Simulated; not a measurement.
# Nb3Pb: single point with the program

System: Nb3Pb (parent space group No. 223, strained and rattled), 8 atoms in the cell.

Input (lattice in Å, positions in fractions of it)
```yaml
crystal:
  lattice:
    - [5.373409, 0.032952, -0.036242]
    - [0.032952, 5.294816, -0.09243]
    - [-0.036242, -0.09243, 5.21939]
  atoms:
    - { symbol: Nb, position: [0.450142, 0.815075, 0.986792] }
    - { symbol: Nb, position: [0.730221, 0.574909, 0.486854] }
    - { symbol: Nb, position: [0.961663, 0.810915, 0.977803] }
    - { symbol: Nb, position: [0.702958, 0.047011, 0.490535] }
    - { symbol: Nb, position: [0.20383, 0.327396, 0.24494] }
    - { symbol: Nb, position: [0.196914, 0.313726, 0.749475] }
    - { symbol: Pb, position: [0.206758, 0.800414, 0.50071] }
    - { symbol: Pb, position: [0.697975, 0.301828, 0.980197] }
kpoints:
  mp_grid: { grid: [2, 2, 2] }
hamiltonian:
  xc: pbe
  pseudopotentials: { kind: nc }
scf:
  occupations: { method: fermi_dirac, width: 0.15 }
output:
  forces: true
  stress: true
```

The calculation used PBE, plane waves, norm-conserving pseudopotentials in a development build.

Output, in brief

```yaml
Plane-wave_cutoff_used: 1116 eV
Pressure: 10.47 GPa
Largest_force: 1.803 eV/Å on Pb7
Smearing_term_TS: 78.4 meV/atom
Valence_electrons: 106
Irreducible_k-points: 8
CPU_time: of the order of 26 core-seconds on a shared host
```

| atom | Fx (eV/Å) | Fy (eV/Å) | Fz (eV/Å) |
| --- | --- | --- | --- |
| Nb1 | 0.516 | -0.044 | 1.030 |
| Nb2 | -0.105 | -0.768 | -0.004 |
| Nb3 | -0.524 | -0.390 | 0.615 |
| Nb4 | -0.806 | 0.676 | -0.467 |
| Nb5 | 0.447 | -0.645 | -0.394 |
| Nb6 | -0.352 | -0.817 | -0.355 |
| Pb7 | 0.643 | 1.307 | -1.061 |
| Pb8 | 0.181 | 0.681 | 0.636 |

Stress tensor in GPa, compression positive:
```
 9.98  0.56  0.50
 0.56  8.35  3.74
 0.50  3.74 13.08
```

The stress includes the program's correction for the finite plane-wave basis.

The k-mesh is coarse, so these values belong to this mesh and can lie far from the converged ones. Spin–orbit coupling is left out, which matters for 6p elements such as Tl, Pb and Bi.
